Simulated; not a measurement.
One structure, 3 elements: GePt, SnPt, PtPb

Plane-wave DFT with scalar-relativistic PAW potentials, cutoff 420 eV, Γ-centred meshes chosen by cell and gap, Gaussian smearing with energies taken to zero width. Every cell was relaxed (cell and atoms) in a run of its own, within the symmetry of its start. Functional: PBEsol.

All members share space group P6_3/mmc and the same sites; only the element on one set of sites changes (Ge, Sn, Pb). Members needn't be the stable form of their composition. Energies over the elements, where given, are against the elements' standard states in the same functional (H₂, N₂, O₂ and halogens uncorrected, Hg as a solid). The first member:

Space group P6_3/mmc (No. 194). a = 3.824 Å, b = 3.824 Å, c = 5.351 Å, α = 90.00°, β = 90.00°, γ = 120.00°
```tsv
atom	site	symmetry	x	y	z
Ge	2c	-6m2	0.3333	0.6667	0.2500
Pt	2a	-3m.	0.0000	0.0000	0.0000
```

How do size, gap and binding change down the group?

```csv
compound,V (Å³/atom),a (Å),c (Å),energy over elements (eV/atom)
GePt,16.94,3.824,5.351,-0.459
SnPt,20.03,4.124,5.439,-0.584
PtPb,21.88,4.296,5.478,-0.207
```

Over the series the volume grows at each step down the group; all are metallic on the mesh; binding against the elements is strongest for Sn.

Spin-orbit coupling is left out, which matters for the bands of heavy elements. For Tl, Pb and Bi spin-orbit coupling shifts energies too.

Time and hardware: 7 timed runs behind this took 0.92 s to 1.9 min of wall time each (median 24 s), on 1 to 4 threads of Arm Neoverse V1 or Arm Neoverse V2 (where recorded). Launch command of the longest: `dft run input.yaml --threads 1 --pin off --max-ram 2560MiB --backend cpu --events-out ev --progress --plain --runs-dir out`. Some hosts were shared, and the program was a development build.
